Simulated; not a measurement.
Space group F-43m (No. 216). a = 7.084 Å, b = 7.084 Å, c = 7.084 Å, α = 90.00°, β = 90.00°, γ = 90.00°
```tsv
atom	site	symmetry	x	y	z
Mg	4c	-43m	0.2500	0.2500	0.2500
Cu	16e	.3m	0.1245	0.3755	0.8755
Sn	4a	-43m	0.0000	0.0000	0.0000
```

Equation of state of this MgCu₄Sn structure (not necessarily the ground state), with shape and atoms relaxed at each volume where symmetry leaves them free. It has no gap at any of these volumes. Method: DFT PBE, scalar-relativistic, plane waves, PAW.

Settings: cutoff 420 eV, Γ-centred mesh 10×10×10 on the computed 6-atom cell, Gaussian smearing of 0.10 eV; no spin polarisation.

| V (Å³/atom) | E − E(largest V) (meV/atom) | P (GPa) |
| --- | --- | --- |
| 13.035 | 47.52 | 17.56 |
| 13.479 | 6.87 | 11.93 |
| 13.924 | -19.46 | 7.22 |
| 14.368 | -33.86 | 3.29 |
| 14.812 | -38.27 | 0.00 |
| 15.257 | -34.33 | -2.75 |
| 15.701 | -23.41 | -5.05 |
| 16.293 | 0.00 | -7.52 |

Fit a third-order Birch–Murnaghan equation to E(V).

V0 = 14.81 Å³/atom, B0 = 100 GPa, B0' = 5.0.

Wall time of the runs with 6 atoms in the input, where recorded: PBE relaxation (7 runs), 40 to 49 s each; PBE cell relaxation, 2.6 min. They ran on one thread of Arm Neoverse V2. This isn't a like-for-like benchmark. The hosts were shared, and the program was a development build.
